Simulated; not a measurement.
Take a crystal in which Ta has been replaced by Pt on all its sites, with the cell rescaled by a rough guess (in some cases also distorted within its space group) and nothing relaxed:

```cif
data_structure
_symmetry_space_group_name_H-M 'P 1'
_symmetry_Int_Tables_number 1
_cell_length_a 2.6861
_cell_length_b 2.6861
_cell_length_c 3.7786
_cell_angle_alpha 90.000
_cell_angle_beta 90.000
_cell_angle_gamma 90.000
_cell_volume 27.26
loop_
_atom_site_label
_atom_site_type_symbol
_atom_site_fract_x
_atom_site_fract_y
_atom_site_fract_z
_atom_site_occupancy
Pt1 Pt 0.50000 0.50000 0.50000 1
Au1 Au 0.00000 0.00000 0.00000 1
```

The calculation used DFT PBE, scalar-relativistic, plane waves, PAW.

Plane waves to 420 eV, a k mesh through Γ of 16×16×12 on the computed 2-atom cell and Gaussian smearing (0.10 eV); no spin polarisation.

What pressure does the cell carry?

The pressure is 68.0 GPa (positive in compression), so the cell would expand.

Is it a metal on this mesh?

Yes, a band crosses the Fermi level.

What is its energy against the elements in their standard states?

+0.607 eV/atom at this unrelaxed geometry, with the elements in the same functional.

Spin-orbit coupling is left out, which matters for the bands of heavy elements.

Timing: 3 timed runs behind this took 4.2 to 25 s of wall time each, on one thread (processor not recorded). Among them: PBE single point, 25 s. Launch command of the longest: `dft run input.yaml --threads 1 --pin off --max-ram 1331MiB --backend cpu --events-out ev --progress --plain --runs-dir out`. The program was a development build.
